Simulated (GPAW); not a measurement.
The system is ZrO2.

```xyz
6
Lattice="4.8677 0.0000 0.0000 0.0000 4.8677 0.0000 0.0000 0.0000 3.2588" Properties=species:S:1:pos:R:3 pbc="T T T"
Zr    2.4339    2.4339    1.6294
Zr    0.0000    0.0000    0.0000
O     1.4876    3.3801    0.0000
O     3.9214    3.9214    1.6294
O     0.9463    0.9463    1.6294
O     3.3801    1.4876    0.0000
```

Measurements of this composition are mostly on another form, of space group No. 14.

Base run:

| Property | Result |
| --- | --- |
| Program | GPAW 26.7.0 |
| Functional | TB-mBJ |
| Potentials or basis | GPAW PAW data sets for LDA (gpaw-data 1.2.1) |
| Cutoff | 800 eV |
| Basis | pw |
| k mesh | 4 × 4 × 6 |
| Occupations | fermi-dirac, width 0.05 eV |
| Spin | no spin polarisation |

Its results: band gap on the k mesh 4.48 eV, indirect (least direct gap 4.54 eV).

Problem. The run is repeated on the same cell with these changes: functional from TB-mBJ to r2SCAN; potentials or basis from GPAW PAW data sets for LDA (gpaw-data 1.2.1) to GPAW PAW data sets (gpaw-data 1.2.1). What comes out?

Solution. Band gap on the k mesh 4.11 eV, direct.

Caveats: a model potential gives levels but no total energy (some runs).

Wall time of the runs with 6 atoms in the input: TB-mBJ single point, 7.8 min; r2SCAN band structure, 11 min. They ran on one thread of Arm Neoverse V2. Each time covers all that its run computed. The hosts were shared, so the times are rough.
